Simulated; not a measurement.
**Iridium, fcc under r²SCAN: convergence with the k-point mesh**

How fine must the k-point mesh be for energy and pressure to settle? The geometry was relaxed under r²SCAN beforehand and stays fixed; 8 values are run, from 2×2×2 to 20×20×20. Wanted are the values from which on the energy stays within 10 and 1 meV/atom, and the pressure within 0.5 GPa, of the last run. Within the series other settings stay. Spin polarisation is left out.

Program: an electronic-structure code. Level of theory: DFT r²SCAN, plane waves with PAW, scalar-relativistic. These are calculated values, not measurements.

## Step 1: Starting point

The structure is cubic, space group Fm-3m (No. 225). Conventional cell: a = 3.846 Å, b = 3.846 Å, c = 3.846 Å, α = 90.00°, β = 90.00°, γ = 90.00°. Ir (site symmetry m-3m) is surrounded by 12 Ir at 2.72 Å.

Structure file:

```cif
data_structure
_symmetry_space_group_name_H-M 'P 1'
_symmetry_Int_Tables_number 1
_cell_length_a 2.7193
_cell_length_b 2.7193
_cell_length_c 2.7193
_cell_angle_alpha 60.000
_cell_angle_beta 60.000
_cell_angle_gamma 60.000
_cell_volume 14.22
loop_
_atom_site_label
_atom_site_type_symbol
_atom_site_fract_x
_atom_site_fract_y
_atom_site_fract_z
_atom_site_occupancy
Ir1 Ir 0.00000 0.00000 0.00000 1
```

## Step 2: With a k-mesh of 2×2×2

The run at 2×2×2.

File input.yaml:

```yaml
crystal:
  lattice:
    - [0.0, 1.9228496764, 1.9228496764]
    - [1.9228496764, 0.0, 1.9228496764]
    - [1.9228496764, 1.9228496764, 0.0]
  atoms:
    - { symbol: Ir, position: [0.0, 0.0, 0.0] }
hamiltonian:
  xc: r2scan
  pseudopotentials:
    kind: paw
    paw:
      Ir: "pseudopotentials/Ir.paw"
basis:
  ecutwfc: 500
  fft_grid_basis: typed
kpoints:
  mp_grid: { grid: [2, 2, 2], shift: [0, 0, 0] }
magnetization:
  spin_polarized: false
scf:
  occupations: { method: fermi_dirac, width: 0.1 }
  lower_state_search: "off"
output:
  stress: true
```

Run with:

```sh
$ dft run input.yaml --threads 2 --pin off --max-ram 5120MiB --backend cpu --events-out ev --progress --plain --runs-dir out
```

## Step 3: With a k-mesh of 4×4×4

The run at 4×4×4.

input.yaml, as its differences from that of step 2:

```diff
@@ -17,3 +17,3 @@
 kpoints:
-  mp_grid: { grid: [2, 2, 2], shift: [0, 0, 0] }
+  mp_grid: { grid: [4, 4, 4], shift: [0, 0, 0] }
 magnetization:
```

## Step 4: With a k-mesh of 5×5×5

The run at 5×5×5.

input.yaml, as its differences from that of step 3:

```diff
@@ -17,3 +17,3 @@
 kpoints:
-  mp_grid: { grid: [4, 4, 4], shift: [0, 0, 0] }
+  mp_grid: { grid: [5, 5, 5], shift: [0, 0, 0] }
 magnetization:
```

## Step 5: With a k-mesh of 7×7×7

The run at 7×7×7.

input.yaml, as its differences from that of step 4:

```diff
@@ -17,3 +17,3 @@
 kpoints:
-  mp_grid: { grid: [5, 5, 5], shift: [0, 0, 0] }
+  mp_grid: { grid: [7, 7, 7], shift: [0, 0, 0] }
 magnetization:
```

## Step 6: With a k-mesh of 9×9×9

The run at 9×9×9.

input.yaml, as its differences from that of step 5:

```diff
@@ -17,3 +17,3 @@
 kpoints:
-  mp_grid: { grid: [7, 7, 7], shift: [0, 0, 0] }
+  mp_grid: { grid: [9, 9, 9], shift: [0, 0, 0] }
 magnetization:
```

## Step 7: With a k-mesh of 11×11×11

The run at 11×11×11.

input.yaml, as its differences from that of step 6:

```diff
@@ -17,3 +17,3 @@
 kpoints:
-  mp_grid: { grid: [9, 9, 9], shift: [0, 0, 0] }
+  mp_grid: { grid: [11, 11, 11], shift: [0, 0, 0] }
 magnetization:
```

## Step 8: With a k-mesh of 15×15×15

The run at 15×15×15.

input.yaml, as its differences from that of step 7:

```diff
@@ -17,3 +17,3 @@
 kpoints:
-  mp_grid: { grid: [11, 11, 11], shift: [0, 0, 0] }
+  mp_grid: { grid: [15, 15, 15], shift: [0, 0, 0] }
 magnetization:
```

## Step 9: With a k-mesh of 20×20×20

The run at 20×20×20.

input.yaml, as its differences from that of step 8:

```diff
@@ -17,3 +17,3 @@
 kpoints:
-  mp_grid: { grid: [15, 15, 15], shift: [0, 0, 0] }
+  mp_grid: { grid: [20, 20, 20], shift: [0, 0, 0] }
 magnetization:
```

(Steps that only read results are left out.)

Q: Predict the outcome of this session. Wanted: pressure at 20×20×20.

**Answer**, as computed:

| quantity | value |
| --- | --- |
| E(σ → 0) stays within 10 meV/atom of 20×20×20 | from 15×15×15 on |
| E(σ → 0) stays within 1 meV/atom | not reached before 20×20×20 |
| pressure stays within 0.5 GPa | from 15×15×15 on |
| pressure at 20×20×20 | -0.29 GPa |
| CPU time, dearest over cheapest | 8.7 |
| energy of a separate run on a finer mesh (23×23×23) | +0.5 meV/atom from 20×20×20 |

At 2×2×2 the energy differs by +4935 meV/atom and the pressure by +79.2 GPa. Convergence in k is not monotonic; the energy swings about its limit. The energy has not settled to 1 meV/atom before the last mesh. Metals converge slowly, as the Fermi surface must be resolved. A run on a finer mesh agrees with the yardstick to 1 meV/atom.

**Sources of the measured values.**

Iridium (fcc metal, Fm-3m): electronic spectra and dielectric response

Iridium is a face-centred cubic metal held together largely by a broad, partly filled 5d band that crosses the Fermi level, so its low-energy optical response joins free-carrier and interband parts. Reflectivity of a sputtered polycrystalline film on oxidised silicon at room temperature, analysed by Kramers–Kronig transformation and Drude–Lorentz fitting, gives a bound-charge dielectric constant at zero frequency of 48 ± 10 [3]. This excludes the Drude term and corresponds to the interband part of a calculated response. Because the crystal is cubic, the film gives the same optical information as a single crystal [3]. The interband absorption peaks include those at 1.0, 1.9, 3.1 and 4.2 eV; they are assigned to transitions from occupied to empty 5d bands with the help of a calculated density of states [3].

Valence-band photoemission on iridium powder places the d-band centre at −3.99 eV relative to the Fermi level [4]. The spectrum samples occupied states only, so a centre taken over the whole d band would lie higher.

The empty 5d states appear at the L₃ edge. The fitted white-line maximum of a powder at room temperature is at 11218.1 ± 0.1 eV [1], while the first derivative for a metal foil gives a threshold of 11215.8 eV [2]. The two mark different points of the edge and need not coincide.

For the metallic component of the 4f₇/₂ and 4f₅/₂ core levels, photoemission gives about 61.0 and 64.0 eV in an anodised Ir(Ni) film on glassy carbon [5], and 60.8 and 63.8 eV in a partly oxidised film grown by atomic layer deposition on NiO/Ni/ZrO₂/n-Si [6]. The spin-orbit splitting is 3.0 eV in both.

Sources

[1] "Spin-Orbit Coupling in Iridium-Based 5d Compounds Probed by X-ray Absorption Spectroscopy" (2012, arXiv:1205.6540)
[2] "Iridium Single Atoms to Nanoparticles: Nurturing the Local Synergy with Cobalt‐Oxide Supported Palladium Nanoparticles for Oxygen Reduction Reaction" (2024, doi:10.1002/advs.202404076)
[3] "Dielectric constants of Ir, Ru, Pt, and IrO2: Contributions from bound charges" (2006, arXiv:cond-mat/0607027)
[4] "Sub-10-nm-sized Au@AuxIr1−x metal-core/alloy-shell nanoparticles as highly durable catalysts for acidic water splitting" (2024, doi:10.1093/nsr/nwae056)
[5] "Oxygen Evolution Reaction at IrO2/Ir(Ni) Film Electrodes Prepared by Galvanic Replacement and Anodization: Effect of Precursor Ni Film Thickness" (2019, doi:10.3390/molecules24112095)
[6] "Atomically dispersed iridium catalysts on silicon photoanode for efficient photoelectrochemical water splitting" (2023, doi:10.1038/s41467-023-36335-0)
